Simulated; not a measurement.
A plane-wave DFT run (scalar-relativistic PAW potentials unless the input names others): input and command.

```yaml
crystal:
  lattice:
    - [1.6910004513, 0.9762995657, 6.46]
    - [-1.6910004513, 0.9762995657, 6.46]
    - [0.0, -1.9525991315, 6.46]
  atoms:
    - { symbol: Zr, position: [-0.0001039475, -0.0001039475, -0.0001039475] }
    - { symbol: Cl, position: [0.5783233784, 0.5783233784, 0.5783233784] }
    - { symbol: Cl, position: [0.7547805691, 0.7547805691, 0.7547805691] }
basis:
  ecutwfc: 420
kpoints:
  mp_grid: { grid: [9, 9, 9] }
hamiltonian:
  xc: pbe
  dispersion: d3bj
scf:
  occupations: { method: fermi_dirac, width: 0.3 }
  n_extra_bands: 0
  max_iter: 100
output:
  forces: true
  eigenvalues: true
  stress: true
```

```bash
dft run input.yaml --threads 1 --pin off --max-ram 2560MiB --backend cpu --events-out ev --progress --plain --runs-dir out
```

Q: Will this input run?

A: The program refuses it, because of too few bands (scf.n_extra_bands: not typed → 0). Also changed, but not at fault: scf.occupations: {"method": "gaussian", "width": 0.02} → {"method": "fermi_dirac", "width": 0.3}. With the sound run's settings it is accepted.

Abridged log:
```
Error: inconsistent input (scf.n_extra_bands, scf.occupations.method): n_bands = 13 leaves no empty band above the 13 bands per channel that the deck's 26 electrons occupy, and the occupations search for the Fermi level (a smearing at a finite width, or tetrahedra): a level found among occupied bands alone can fill a metal as an insulator; raise scf.n_extra_bands until at least 14 bands are solved (omitted, it auto-derives to 18) (see scf.n_extra_bands in the input reference)
```